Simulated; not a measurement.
# Which way does KBr + TlCl ⇌ KCl + TlBr run?

Plane-wave DFT with scalar-relativistic PAW potentials, cutoff 420 eV, Γ-centred meshes chosen by cell and gap, Gaussian smearing with energies taken to zero width. Every cell was relaxed (cell and atoms) in a run of its own, within the symmetry of its start. Functional: PBEsol.

Total energies hold large constants for each element; a whole number of eV per atom of each element is taken off below, which cancels in a balanced reaction.

| compound | lowest structure computed | structures tried | V (Å³/atom) | gap on mesh (eV) | E (eV per formula unit, common shift removed) |
| --- | --- | --- | --- | --- | --- |
| KBr | Fm-3m | 2 | 35.12 | 4.34 | -3.9842 |
| TlCl | Cmcm | 3 | 29.11 | 2.38 | -1.3368 |
| KCl | Fm-3m | 2 | 30.41 | 5.10 | -3.7412 |
| TlBr | Cmcm | 3 | 32.08 | 2.06 | -1.7076 |

Work out the reaction energy at 0 K.

ΔE = E(KCl) + E(TlBr) − E(KBr) − E(TlCl) = -0.128 eV, or -12 kJ per mole of reaction (-32 meV/atom). The right side is lower: K takes Cl and Tl takes Br. Pauling's electronegativities (K 0.82, Tl 1.62; Br 2.96, Cl 3.16) would pair K with Cl, the most ionic bond; the result follows that. All four are computed as solids; where they are solids at ordinary conditions entropy changes little. A lower structure that wasn't tried would shift the value, and mixed crystals may lie lower than either side. This functional puts TlCl lowest in Cmcm, which isn't its usual phase at room temperature. This functional puts TlBr lowest in Cmcm, which isn't its usual phase at room temperature.

Spin-orbit coupling is left out, which matters for the bands of heavy elements. For Tl, Pb and Bi spin-orbit coupling shifts energies too.

Timing: 4 timed runs behind this (PBEsol cell relaxation; inputs of 2 to 4 atoms) needed 1.4 s to 1.7 min of wall time each, on 1 to 4 threads of various Arm Neoverse and Intel Xeon processors (where recorded). Some hosts were shared with other jobs. The program was a development build.
